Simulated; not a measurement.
# Cr (P6_3/mmc): further runs

One crystal, Cr, is run at these levels: PBEsol; tasks: single point.

All numbers are computed with an electronic-structure code; they aren't measurements. Logs are shortened: lines on timing, memory, paths and dates and some standing lists are left out, and cuts for length are marked.

**1. The crystal as given**

The structure is hexagonal, space group P6_3/mmc (No. 194). Conventional cell: a = 2.714 Å, b = 2.714 Å, c = 4.410 Å, α = 90.00°, β = 90.00°, γ = 120.00°. Around Cr (site symmetry -6m2) lie 12 Cr at 2.71 Å.

This isn't the form of Cr at room conditions, which is bcc.

**2. Single point, PBEsol, collinear spin, program default start**

input.yaml

```yaml
crystal:
  lattice:
    - [2.714, 0.0, 0.0]
    - [-1.357, 2.3503929459, 0.0]
    - [0.0, 0.0, 4.41]
  atoms:
    - { symbol: Cr, position: [0.6666666667, 0.3333333333, 0.75] }
    - { symbol: Cr, position: [0.3333333333, 0.6666666667, 0.25] }
hamiltonian:
  xc: pbesol
  pseudopotentials: { kind: paw }
magnetization:
  spin_polarized: true
  initial_magnetization: 0.0
  spin_locking: { lock_magnetization: hard }
kpoints:
  mp_grid: { grid: [9, 9, 5] }
scf:
  occupations: { method: fermi_dirac, width: 0.05 }
  lower_state_search: "off"
output:
  forces: true
  stress: true
  eigenvalues: true
```

Potentials or basis: built-in PAW.

Command:

```sh
$ dft run input.yaml --threads 2 --pin off --max-ram 5632MiB --backend cpu --events-out ev --progress --plain --runs-dir out
```

Standard output:

```text
Warning: output.stress: scf.convergence.dr2_threshold = 1e-7 eV (the SCF's general default) is looser than the 2e-10 eV advised for a printed stress (1e-10 eV for each atom of the cell: 2). What an SCF threshold leaves in a stress goes as its square root, and in the free energy as the threshold itself, and one threshold admits the most on a small cell: of the crystals measured, under no hybrid functional and no lock of the moments, on runs that ended without the residual-converged pass, on stresses that held no estimate of that error, the worst erred by over 100 MPa in a component at 1e-7 eV an atom and by under 5 at 1e-10. Set scf.convergence.dr2_threshold to 2e-10 eV or tighter. The threshold is an SCF's pass mark: one that does not reach it within its budget of iterations ends unconverged, or closes short of it on a stop that the run arms, and scf.convergence.dr2_threshold's page says what that costs each kind of run
Warning: RAYON_NUM_THREADS=2 ignored (pool sized by the plan → 2); use --threads N
Engine: dft, aarch64-unknown-linux-gnu
Pseudopotentials: kind: paw
Pseudopotential: Cr, paw, valence charge 14, recommended cutoff 420 eV (normal), Cr.paw
Functional definition: PBEsol
  exchange = pbesol_x
  correlation = pbesol_c
Crystal: 2 atoms, lattice volume = 28.131 Å³
Basis set: ecut = 420 eV, 549 PW (Γ), exchange–correlation on 40×40×60 points (8 copies of the dense FFT grid, shifted against one another)
Bands: 18, of which v1, the nominal top of the filled ones, is band 14 counted from 1 (13 counted from 0)
Symmetry: 24 space group operations
Space group: P63/mmc (ITA 194), of the structure as read, at distance tolerance 3.0e-5 Å
k-points: 36 of 405
Non-local potential: Cr, projectors of the file, l = 0: 3, l = 1: 2, l = 2: 3, l = 3: 1
PAW form: soft (Blöchl's): semilocal exchange-correlation on the pseudo side does not see the compensation charge
PAW frozen core: Cr, regenerated for the run's functional, and the local potential with it (the file was generated under x = pbe(κ = 0.804, μ = 0.2195149727645171), c = pbe(β = 0.06672455060314922))
PAW one-centre angular grid: Cr, 590 points (default); XC on 64 Gauss nodes
Initial density: superposition of atomic densities (chi_scale 0.1, normalization cell)
Initial wavefunctions: pseudopotential atomic-orbital guess
Functional: x = pbesol(κ = 0.804, μ = 0.12345679012345678), c = pbesol(β = 0.046)
SCF iter   1: F=—  HF=-6700.847721 eV  |F-HF|=—  |Δ(HF+E_count)|=         —  Δρ=1.26e-1 (↑1.26e-1 ↓1.26e-1)  dr2=1.59e1  dr2_m=0.00e0  M=0.000 μB ∫|m|=0.000 μB  β_m=0.30  ethr=3.10e-3  ⟨swp⟩=3.1  Hψ=2293  notcnv=0
preconditioner: auto → none  [metal: Δε(μ)=0.020 eV  Ē_g=3.950 eV  σ=0.050 eV  W_gap=0.10  n_scr=8 (ndim 8)  ℏωp=24.3 eV  f_vac=0.000  D(μ)=3.10/eV (n_scr^D=36)  sad-step TF]
SCF iter   2: F=—  HF=-6697.689827 eV  |F-HF|=—  |Δ(HF+E_count)|=    3.16e0  Δρ=5.63e-2 (↑5.63e-2 ↓5.63e-2)  dr2=3.51e0  dr2_m=0.00e0  M=0.000 μB ∫|m|=0.000 μB  β_m=0.41  ethr=3.10e-3  ⟨swp⟩=2.1  Hψ=1515  notcnv=0
SCF iter   3: F=—  HF=-6696.846705 eV  |F-HF|=—  |Δ(HF+E_count)|=   8.43e-1  Δρ=1.34e-2 (↑1.34e-2 ↓1.34e-2)  dr2=6.58e-2  dr2_m=0.00e0  M=0.000 μB ∫|m|=0.000 μB  β_m=0.61  ethr=3.10e-3  ⟨swp⟩=2.6  Hψ=1432  notcnv=0
SCF iter   4: F=—  HF=-6696.803798 eV  |F-HF|=—  |Δ(HF+E_count)|=   4.29e-2  Δρ=2.44e-3 (↑2.44e-3 ↓2.44e-3)  dr2=6.29e-3  dr2_m=0.00e0  M=0.000 μB ∫|m|=0.000 μB  β_m=0.81  ethr=2.35e-4  ⟨swp⟩=2.2  Hψ=1483  notcnv=0
SCF iter   5: F=—  HF=-6696.804902 eV  |F-HF|=—  |Δ(HF+E_count)|=   1.10e-3  Δρ=2.33e-3 (↑2.33e-3 ↓2.33e-3)  dr2=4.53e-3  dr2_m=0.00e0  M=0.000 μB ∫|m|=0.000 μB  β_m=0.84  ethr=2.25e-5  ⟨swp⟩=2.1  Hψ=1297  notcnv=0
SCF iter   6: F=—  HF=-6696.804135 eV  |F-HF|=—  |Δ(HF+E_count)|=   7.67e-4  Δρ=9.01e-4 (↑9.01e-4 ↓9.01e-4)  dr2=7.03e-4  dr2_m=0.00e0  M=0.000 μB ∫|m|=0.000 μB  β_m=0.79  ethr=1.62e-5  ⟨swp⟩=2.1  Hψ=828  notcnv=0
SCF iter   7: F=—  HF=-6696.804016 eV  |F-HF|=—  |Δ(HF+E_count)|=   1.18e-4  Δρ=1.67e-4 (↑1.67e-4 ↓1.67e-4)  dr2=2.44e-5  dr2_m=0.00e0  M=0.000 μB ∫|m|=0.000 μB  β_m=0.80  ethr=2.51e-6  ⟨swp⟩=2.0  Hψ=849  notcnv=0
SCF iter   8: F=—  HF=-6696.804019 eV  |F-HF|=—  |Δ(HF+E_count)|=   3.13e-6  Δρ=1.51e-5 (↑1.51e-5 ↓1.51e-5)  dr2=1.81e-7  dr2_m=0.00e0  M=0.000 μB ∫|m|=0.000 μB  β_m=0.90  ethr=8.70e-8  ⟨swp⟩=2.0  Hψ=866  notcnv=0
SCF iter   9: F=-6696.804019 eV  HF=-6696.804019 eV  |F-HF|=2.59e-10  |Δ(HF+E_count)|=   7.59e-8  Δρ=1.41e-6 (↑1.41e-6 ↓1.41e-6)  dr2=1.84e-9  dr2_m=0.00e0  M=0.000 μB ∫|m|=0.000 μB  ethr=3.57e-10  ⟨swp⟩=4.3  Hψ=2593  notcnv=0
SCF 1 converged in 9 iterations: F = -6696.804019 eV  dr2 = 1.84e-9
SCF converged after 9 iterations
Stability checked in part: among states of this total moment the steps that led to this state did not find it unstable. No probe was made; neither looks for a lower state of another moment (fixed_total_moment; see scf.lower_state_search)
Magnetization: 0.0000 μB (14.0000 up, 14.0000 down)
Absolute magnetization: 0.0000 μB (∫|ρ↑−ρ↓|)
Spin contamination: 0.0000 ħ² per cell (⟨S²⟩ above its minimum at these occupations)
Per-site moments (μB) at R_I (Å): [(0.0, 1.1158327308725133), (0.0, 1.1158327308725133)]
Free energy (F): -6696.804019 eV
Harris-Foulkes:  -6696.804019 eV  (|F-HF|=2.59e-10)
Internal energy: -6696.759541 eV  (E = F + TS)
E sigma→0 (E₀):  -6696.781780 eV
Entropy (-TS):   -0.044478 eV (-22.239 meV/atom)
Fermi energy:    15.076630 (↑ 15.076630, ↓ 15.076630) eV
--- Per-component energies (eV) ---
  E_band       = -395.103778
  E_kinetic    = 678.196775
  E_local      = -2695.483035  (includes V_loc(G=0)·N_el)
  E_nonlocal   = 159.491779
  E_hartree    = 1144.501948
  E_xc         = -274.217264
  E_vxc        = -351.130265  (∫ρ·V_xc dr)
  E_paw        = -2332.748538  (= ΣΔE_a)
  E_vpaw       = -475.180889  (= ΣTr[D̂ρ^β])
  E_aug_tail   = 0.000760  (compensation charges beyond the density's cutoff)
  E_ewald      = -3376.821965
  E_core_change = 0.319999  (= ΣΔE_core)
  E_smearing   = -0.044478  (= −TS)
  E_closure    = -0.000000  (closes the sum)
  Σ components = -6696.804019   (vs F -6696.804019, Δ=0.00e0)
--- Forces (eV/Å), atoms counted from 1 ---
  atom   1  Cr     0.00000000     0.00000000     0.00000000
  atom   2  Cr     0.00000000    -0.00000000     0.00000000
  max |Σ_I F_I| component: 2.78e-17 eV/Å
--- Stress (GPa, compression-positive) ---
      -37.299061       0.000000       0.000000
        0.000000     -37.299061       0.000000
        0.000000       0.000000     -27.623284
  P = ⅓ Tr σ = -34.0738 GPa (-340.738 kbar)
--- Band table (eV; the first three rows and the last of 72) ---
  k-point 0 ↑: bands = ["-56.2008", "-56.1104", "-27.8287", "-27.4348", "-27.4348", "-27.3670", "-27.3670", "-27.3303", "8.0706", "11.7328", "14.7672", "14.7806", "14.7806", "15.1588", "15.1588", "15.6066", "15.6250", "15.6250"]
  k-point 1 ↑: bands = ["-56.1922", "-56.1191", "-27.7822", "-27.4283", "-27.4283", "-27.3790", "-27.3735", "-27.3735", "8.4210", "11.5458", "14.6358", "14.6990", "14.6990", "14.8880", "15.0402", "15.0402", "15.8719", "15.8719"]
  k-point 2 ↑: bands = ["-56.1697", "-56.1418", "-27.6593", "-27.5054", "-27.4114", "-27.4114", "-27.3904", "-27.3904", "9.3960", "10.6819", "14.2382", "14.3445", "14.6710", "14.6710", "14.8127", "14.8127", "16.3272", "16.3272"]
  k-point 35 ↓: bands = ["-56.0908", "-56.0908", "-27.7414", "-27.7414", "-27.6799", "-27.6337", "-27.4372", "-27.4372", "13.1163", "13.2237", "13.2237", "13.2688", "14.1270", "14.1270", "15.4359", "15.8084", "16.9304", "16.9304"]
```

It took 0.84 s on 2 threads of Arm Neoverse V1, shared host; peak memory 0.28 GiB.

What came out:

```yaml
Free_energy: -6696.8040 eV
Pressure: -34.1 GPa
Net_moment: 0.00 μB per cell
Absolute_moment: 0.00 μB per cell
```

Caveat: the pressure on the cell as given is tens of GPa; the total moment is fixed, so each spin has its own Fermi level; the PAW data sets come from PBE, with cores solved anew for the run's functional, which leaves a small shift of forces and pressure; the thresholds are loose for stress.

**3. Single point, PBEsol, collinear spin, ferromagnetic start**

input.yaml, as its differences from that of step 2:

```diff
@@ -6,4 +6,4 @@
   atoms:
-    - { symbol: Cr, position: [0.6666666667, 0.3333333333, 0.75] }
-    - { symbol: Cr, position: [0.3333333333, 0.6666666667, 0.25] }
+    - { symbol: Cr, position: [0.6666666667, 0.3333333333, 0.75], spin: 0.75 }
+    - { symbol: Cr, position: [0.3333333333, 0.6666666667, 0.25], spin: 0.75 }
 hamiltonian:
@@ -13,3 +13,3 @@
   spin_polarized: true
-  initial_magnetization: 0.0
+  initial_magnetization: 1.5
   spin_locking: { lock_magnetization: hard }
```

Potentials or basis: built-in PAW.

Command:

```sh
$ dft run input.yaml --threads 2 --pin off --max-ram 5632MiB --backend cpu --events-out ev --progress --plain --runs-dir out
```

Standard output:

```text
Warning: output.stress: scf.convergence.dr2_threshold = 1e-7 eV (the SCF's general default) is looser than the 2e-10 eV advised for a printed stress (1e-10 eV for each atom of the cell: 2). What an SCF threshold leaves in a stress goes as its square root, and in the free energy as the threshold itself, and one threshold admits the most on a small cell: of the crystals measured, under no hybrid functional and no lock of the moments, on runs that ended without the residual-converged pass, on stresses that held no estimate of that error, the worst erred by over 100 MPa in a component at 1e-7 eV an atom and by under 5 at 1e-10. Set scf.convergence.dr2_threshold to 2e-10 eV or tighter. The threshold is an SCF's pass mark: one that does not reach it within its budget of iterations ends unconverged, or closes short of it on a stop that the run arms, and scf.convergence.dr2_threshold's page says what that costs each kind of run
Warning: RAYON_NUM_THREADS=2 ignored (pool sized by the plan → 2); use --threads N
[... 6 set-up lines as earlier in the session ...]
[... 59 lines left out ...]
  max |Σ_I F_I| component: 0.00e0 eV/Å
--- Stress (GPa, compression-positive) ---
      -34.468723       0.000000       0.000000
       -0.000000     -34.468723       0.000000
        0.000000       0.000000     -28.256707
  P = ⅓ Tr σ = -32.3981 GPa (-323.981 kbar)
--- Band table (eV; the first three rows and the last of 72) ---
  k-point 0 ↑: bands = ["-56.5156", "-56.4259", "-28.1072", "-27.7632", "-27.7632", "-27.6958", "-27.6958", "-27.6121", "7.9356", "11.5442", "14.4831", "14.4831", "14.5366", "14.8547", "14.8547", "15.3141", "15.3141", "15.4931", "16.5640"]
  k-point 1 ↑: bands = ["-56.5071", "-56.4345", "-28.0609", "-27.7568", "-27.7568", "-27.7023", "-27.7023", "-27.6605", "8.2855", "11.3688", "14.4020", "14.4020", "14.4087", "14.7380", "14.7380", "14.7447", "15.5586", "15.5586", "16.5385"]
  k-point 2 ↑: bands = ["-56.4848", "-56.4570", "-27.9389", "-27.7860", "-27.7400", "-27.7400", "-27.7192", "-27.7192", "9.2582", "10.5326", "14.0469", "14.1282", "14.3740", "14.3740", "14.5137", "14.5137", "16.0089", "16.0089", "16.3743"]
  k-point 35 ↓: bands = ["-55.7038", "-55.7038", "-27.3635", "-27.3635", "-27.2950", "-27.2482", "-27.0641", "-27.0641", "13.3953", "13.5034", "13.5034", "13.5321", "14.3924", "14.3924", "15.7888", "16.1758", "17.2631", "17.2631", "21.8064"]
```

Wall time 1.4 s (2 threads of Arm Neoverse V1, shared host); peak memory 0.28 GiB.

What came out:

- Free energy: -6696.8139 eV
- Pressure: -32.4 GPa
- Net moment: 1.50 μB per cell
- Absolute moment: 1.50 μB per cell
- Site moments: Cr +0.69 μB

Caveat: the pressure on the cell as given is tens of GPa; the total moment is fixed, so each spin has its own Fermi level; the PAW data sets come from PBE, with cores solved anew for the run's functional, which leaves a small shift of forces and pressure; the thresholds are loose for stress.
